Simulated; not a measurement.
TlCrTe2:

```xyz
4
Lattice="4.1098 0.0000 0.0000 -2.0549 3.5592 0.0000 0.0000 0.0000 7.9489" Properties=species:S:1:pos:R:3 pbc="T T T"
Tl    0.0000    0.0000    0.0000
Te    0.0000    2.3728    2.5174
Te    2.0549    1.1864    5.4315
Cr    0.0000    0.0000    3.9744
```

The cell comes from a database or a generator and needn't be the stable form of this composition.

Program: an electronic-structure code. Alike in all runs: task band structure; level r2SCAN+U; potentials or basis built-in PAW; spin collinear, ferromagnetic start; cell as given; k mesh 8 × 8 × 4; cutoff (eV) 500; smearing fermi-dirac 0.05 eV.

Order these runs on this cell by their pressure, lowest first.
A. U Cr d U = 1 eV
B. U Cr d U = 8 eV
C. U Cr d U = 4 eV

A (0.5 GPa), C (2.3 GPa), B (4.3 GPa).

Caveats: the magnetic or orbital state may not be the lowest; a cell with one magnetic atom can't hold antiferromagnetic order, which such compounds often take; the PAW data sets come from PBE, with cores solved anew for the run's functional, which leaves a small shift of forces and pressure; the U is typed as a test and isn't derived for this compound.

Cost: 3 timed runs behind this (r2SCAN+U band structure; inputs of 4 atoms) took 50 to 58 s of wall time each, on 2 threads of Intel Xeon Platinum 8488C (Sapphire Rapids). The hosts were shared with other jobs. The program was a development build.
